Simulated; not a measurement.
**Relaxing Ti₃Nb**

Computed with an electronic-structure code, DFT PBE, scalar-relativistic, plane waves, PAW. Cutoff 420 eV, Γ-centred k mesh, Gaussian smearing, no spin polarisation in the final step.

A relaxed cell is given with its space group left out.

```
CELL_PARAMETERS angstrom
-1.98877 1.98877 4.43431
1.98877 -1.98877 4.43431
1.98877 1.98877 -4.43431
ATOMIC_POSITIONS crystal
Ti 0.75000 0.25000 0.50000
Ti 0.25000 0.75000 0.50000
Ti 0.50000 0.50000 0.00000
Nb 0.00000 0.00000 0.00000
```

The zero of energy is the elements' standard structures at the same level; no fitted shifts are applied.

(1) What space group does it have?

(2) What is its formation energy per atom?

(3) Is it a metal?

Results:

(1) I4/mmm (No. 139). Conventional cell: a = 3.978 Å, c = 8.869 Å. Around Ti on Wyckoff site d (2 atoms of the primitive cell) lie 8 Ti at 2.81–2.98 Å and 4 Nb at 2.98 Å; Ti on Wyckoff site b (1 atom of the primitive cell) has 4 Nb at 2.81 Å and 8 Ti at 2.98 Å; around Nb lie 12 Ti at 2.81–2.98 Å.

(2) 0.08 eV/atom.

(3) Yes, bands cross the Fermi level on the 16×16×16 mesh.

The final run used a 16×16×16 mesh on its 4-atom cell and 0.10 eV smearing. The k mesh leaves about 4 meV/atom of noise in metals.

Cost: 2 runs of about 1.9 core-minutes in all, on Intel Xeon 6975P-C (Granite Rapids) (shared hosts).